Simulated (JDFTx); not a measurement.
# WN2 (P-6m2) in JDFTx: reference runs

Aim: a first look at WN2 with PBEsol, on the cell as given.

Program: JDFTx 1.7.0 (patched build). These are calculated values, not measurements. Logs are shortened: lines on timing, memory, paths and dates and some standing lists are left out, and cuts for length are marked. The log counts tension as positive stress, the text compression.

## 1. The structure

Symmetry: P-6m2, No. 187, hexagonal system. Conventional cell: a = 2.916 Å, b = 2.916 Å, c = 3.901 Å, α = 90.00°, β = 90.00°, γ = 120.00°. W (site symmetry -6m2) is surrounded by 6 N at 2.09 Å. N (site symmetry 3m) has 1 N at 1.42 Å as nearest neighbours.

The cell comes from a database or a generator and needn't be the stable form of this composition.

## 2. Single point, PBEsol

The input, WN2.in:

```
lattice \
    5.5112194210    -2.7556097104     0.0000000000 \
    0.0000000000     4.7728560243     0.0000000000 \
    0.0000000000     0.0000000000     7.3720270821
coords-type Lattice
ion W      0.6666666667     0.3333333333     0.5000000000 1
ion N      0.0000000000     0.0000000000     0.1817509600 1
ion N      0.0000000000     0.0000000000     0.8182490400 1

ion-species pseudo/W.upf
ion-species pseudo/N.upf
elec-cutoff 42 336
elec-ex-corr gga-PBEsol
kpoint-folding 10 10 7
elec-smearing Fermi 0.0018374661
elec-n-bands 18
electronic-SCF nIterations 100 energyDiffThreshold 1e-09
electronic-minimize nIterations 30 energyDiffThreshold 1e-7
converge-empty-states yes
forces-output-coords Cartesian

dump-name run.$VAR
dump End Ecomponents EigStats BandEigs Kpoints Forces Stress
```

Potentials or basis: PseudoDojo-SR-PBEsol-0.4.1-standard with smoothed tails.

On the command line:

```
$ jdftx -c 1 -i WN2.in -o WN2.out
```

Log:

```text
*************** JDFTx 1.7.0 (patched build) ***************

Input parsed successfully to the following command list (including defaults):
[... the input with its defaults ...]

---------- Setting up symmetries ----------

Found 24 point-group symmetries of the bravais lattice
Found 12 space-group symmetries with basis
Applied RMS atom displacement 1.49996e-10 bohrs to make symmetries exact.

---------- Initializing the Grid ----------
R =
[      5.51122     -2.75561            0  ]
[            0      4.77286            0  ]
[            0            0      7.37203  ]
unit cell volume = 193.916
G =
[    1.14007   0.658221         -0  ]
[          0    1.31644          0  ]
[          0         -0   0.852301  ]
Minimum fftbox size, Smin = [  48  48  64  ]
Chosen fftbox size, S = [  48  48  64  ]

---------- Initializing tighter grid for wavefunction operations ----------
R =
[      5.51122     -2.75561            0  ]
[            0      4.77286            0  ]
[            0            0      7.37203  ]
unit cell volume = 193.916
G =
[    1.14007   0.658221         -0  ]
[          0    1.31644          0  ]
[          0         -0   0.852301  ]
Minimum fftbox size, Smin = [  36  36  44  ]
Chosen fftbox size, S = [  36  36  48  ]

---------- Exchange Correlation functional ----------
Initalized PBEsol GGA exchange.
Initalized PBEsol GGA correlation.

---------- Setting up pseudopotentials ----------
Width of ionic core gaussian charges (only for fluid interactions / plotting) set to 0

Reading pseudopotential file 'pseudo/W.upf':
  'W' pseudopotential, 'PBESOL' functional
  Generated using ONCVPSP code by D. R. Hamann
  14 valence electrons, 4 orbitals, 8 projectors, 1001 radial grid points, with lMax = 3
    5S    l: 0   occupation:  2.0   eigenvalue: -2.907164
    5P    l: 1   occupation:  6.0   eigenvalue: -1.588366
    5D    l: 2   occupation:  4.0   eigenvalue: -0.165815
    6S    l: 0   occupation:  2.0   eigenvalue: -0.211168
  Core radius for overlap checks: 2.00 bohrs.

Reading pseudopotential file 'pseudo/N.upf':
  'N' pseudopotential, 'PBESOL' functional
  Generated using ONCVPSP code by D. R. Hamann
  5 valence electrons, 2 orbitals, 4 projectors, 1001 radial grid points, with lMax = 1
    2S    l: 0   occupation:  2.0   eigenvalue: -0.678237
    2P    l: 1   occupation:  3.0   eigenvalue: -0.258576
  Core radius for overlap checks: 1.31 bohrs.

Initialized 2 species with 3 total atoms.

Folded 1 k-points by 10x10x7 to 700 k-points.

---------- Setting up k-points, bands, fillings ----------
Adding inversion symmetry to k-mesh for non-inversion-symmetric unit cell.
Reduced to 56 k-points under symmetry.
Computing the number of bands and number of electrons
Calculating initial fillings.
nElectrons:  24.000000   nBands: 18   nStates: 56

----- Setting up reduced wavefunction bases (one per k-point) -----
average nbasis = 2521.510 , ideal nbasis = 2521.047

---------- Setting up ewald sum ----------
Optimum gaussian width for ewald sums = 1.922771 bohr.
Real space sum over 1089 unit cells with max indices [  5  5  4  ]
Reciprocal space sum over 2535 terms with max indices [  6  6  7  ]

---------- Allocating electronic variables ----------
Initializing wave functions:  linear combination of atomic orbitals
W pseudo-atom occupations:   s ( 2 2 )  p ( 6 )  d ( 4 )
N pseudo-atom occupations:   s ( 2 )  p ( 3 )
	FillingsUpdate:  mu: +0.664938999  nElectrons: 24.000000
LCAOMinimize: Iter:   0  F: -88.7938074373626449  |grad|_K:  6.520e-03  alpha:  1.000e+00
	FillingsUpdate:  mu: +0.682820424  nElectrons: 24.000000
LCAOMinimize: Iter:   1  F: -88.9072030763325358  |grad|_K:  2.344e-03  alpha:  1.849e-01  linmin: -4.630e-01  cgtest:  9.268e-01
LCAOMinimize: Encountered beta<0, resetting CG.
[... 10 lines of inner loops ...]
LCAOMinimize: Iter:   6  F: -88.9232734678577543  |grad|_K:  1.222e-06  alpha:  8.187e-01  linmin: -5.813e-05  cgtest: -1.394e-03
	FillingsUpdate:  mu: +0.680393054  nElectrons: 24.000000
LCAOMinimize: Iter:   7  F: -88.9232734720761471  |grad|_K:  1.202e-07  alpha:  2.795e-01  linmin:  1.481e-04  cgtest: -1.685e-03
LCAOMinimize: Converged (|Delta F|<1.000000e-06 for 2 iters).

-------- Electronic minimization -----------
Will mix electronic density at each iteration.
	FillingsUpdate:  mu: +0.680393054  nElectrons: 24.000000
	FillingsUpdate:  mu: +0.665579407  nElectrons: 24.000000
SCF: Cycle:  0   F: -89.038470194433884   dF: -1.152e-01   |Residual|: 1.079e-01   |deigs|: 2.283e-02
	FillingsUpdate:  mu: +0.663285791  nElectrons: 24.000000
SCF: Cycle:  1   F: -89.042497685593574   dF: -4.027e-03   |Residual|: 5.475e-02   |deigs|: 5.399e-03
	FillingsUpdate:  mu: +0.661273340  nElectrons: 24.000000
SCF: Cycle:  2   F: -89.043062343945735   dF: -5.647e-04   |Residual|: 9.260e-03   |deigs|: 5.446e-03
	FillingsUpdate:  mu: +0.661717440  nElectrons: 24.000000
SCF: Cycle:  3   F: -89.043175398436119   dF: -1.131e-04   |Residual|: 4.284e-03   |deigs|: 1.376e-03
	FillingsUpdate:  mu: +0.662298464  nElectrons: 24.000000
SCF: Cycle:  4   F: -89.043181405181727   dF: -6.007e-06   |Residual|: 1.787e-03   |deigs|: 9.061e-04
	FillingsUpdate:  mu: +0.662245896  nElectrons: 24.000000
SCF: Cycle:  5   F: -89.043183130376406   dF: -1.725e-06   |Residual|: 4.340e-04   |deigs|: 2.880e-04
	FillingsUpdate:  mu: +0.662254247  nElectrons: 24.000000
SCF: Cycle:  6   F: -89.043183317556441   dF: -1.872e-07   |Residual|: 1.153e-04   |deigs|: 1.503e-04
	FillingsUpdate:  mu: +0.662268122  nElectrons: 24.000000
SCF: Cycle:  7   F: -89.043183384926905   dF: -6.737e-08   |Residual|: 4.562e-05   |deigs|: 1.413e-04
	FillingsUpdate:  mu: +0.662269729  nElectrons: 24.000000
SCF: Cycle:  8   F: -89.043183401302500   dF: -1.638e-08   |Residual|: 2.206e-05   |deigs|: 3.155e-04
	FillingsUpdate:  mu: +0.662267418  nElectrons: 24.000000
SCF: Cycle:  9   F: -89.043183407046754   dF: -5.744e-09   |Residual|: 6.682e-06   |deigs|: 1.712e-04
	FillingsUpdate:  mu: +0.662266936  nElectrons: 24.000000
SCF: Cycle: 10   F: -89.043183408464472   dF: -1.418e-09   |Residual|: 5.341e-06   |deigs|: 1.025e-04
	FillingsUpdate:  mu: +0.662266508  nElectrons: 24.000000
SCF: Cycle: 11   F: -89.043183409081195   dF: -6.167e-10   |Residual|: 1.660e-06   |deigs|: 1.872e-04
	FillingsUpdate:  mu: +0.662266586  nElectrons: 24.000000
SCF: Cycle: 12   F: -89.043183409225307   dF: -1.441e-10   |Residual|: 6.528e-07   |deigs|: 9.247e-05
SCF: Converged (|Delta E|<1.000000e-09 for 2 iters).

Setting wave functions to eigenvectors of Hamiltonian
Converging empty states (this may take a while):
EmptyStates: None of the convergence criteria satisfied.
|deigs|: 1.137e-03

# Stress tensor in Cartesian coordinates [Eh/a0^3]:
[  0.000203784            0            0  ]
[            0  0.000203784            0  ]
[            0            0  0.000155066  ]

# Ionic positions in lattice coordinates:
ion W   0.666666666677778   0.333333333322222   0.500000000000000 1
ion N   0.000000000011111  -0.000000000011111   0.181750960000000 1
ion N   0.000000000011111  -0.000000000011111   0.818249040000000 1

# Forces in Cartesian coordinates:
force W   0.000000000000000  -0.000000000000000   0.000000000000000 1
force N  -0.000000000000000  -0.000000000000000   0.002674685609211 1
force N   0.000000000000000  -0.000000000000000  -0.002674685609210 1

# Energy components:
   Eewald =      -75.5102178254399661
       EH =       13.3371024065702066
     Eloc =      -56.9388285689156390
      Enl =       10.6636425814154912
      Exc =      -22.5262450391905453
 Exc_core =        7.5117191463155120
       KE =       34.4196438904627584
-------------------------------------
     Etot =      -89.0431834087821983
       TS =        0.0000000004431153
-------------------------------------
        F =      -89.0431834092253069

IonicMinimize: Iter:   0  F: -89.043183409225307  |grad|_K:  1.261e-03
IonicMinimize: None of the convergence criteria satisfied after 0 iterations.

#--- Lowdin population analysis ---
# oxidation-state W +0.929
# oxidation-state N -0.404 -0.404

Dumping 'run.eigStats' ...
	eMin: -2.103543 at state 0 ( [ +0.000000 +0.000000 +0.000000 ] spin 0 )
	HOMO: +0.633979 at state 55 ( [ +0.300000 +0.300000 +0.428571 ] spin 0 )
	mu  : +0.662266
	LUMO: +0.691809 at state 55 ( [ +0.300000 +0.300000 +0.428571 ] spin 0 )
	eMax: +1.071053 at state 54 ( [ +0.300000 +0.300000 +0.285714 ] spin 0 )
	HOMO-LUMO gap: +0.057830
	Optical gap  : +0.057830 at state 55 ( [ +0.300000 +0.300000 +0.428571 ] spin 0 )
WARNING: the last solve of the electrons (or of bands or displaced states from it) ended unconverged.
Done!
[note: mu as printed may lie anywhere between the filled and the empty levels]
```

Wall time 69 s (1 thread of Intel Xeon 6975P-C (Granite Rapids), shared host); peak memory 0.19 GiB.

What came out:

| Quantity | Value |
| --- | --- |
| Free energy | -2422.9885 eV |
| Pressure | -5.5 GPa |
| Largest force | 0.138 eV/Å |
| Band gap on the k mesh | 1.57 eV, direct |
| Loewdin charges | W +0.93; N -0.40 e |

Forces on the atoms (eV/Å):
```
W    0.000  0.000  0.000
N    0.000  0.000  0.138
N    0.000  0.000 -0.138
```

Caveat: the empty levels aren't tightly converged; spin-orbit coupling is left out, which moves the levels of the heavy elements; an odd mesh through Γ misses points on the zone boundary, where band edges often lie. A hybrid or GW would open this gap; PBEsol tends to underestimate it.
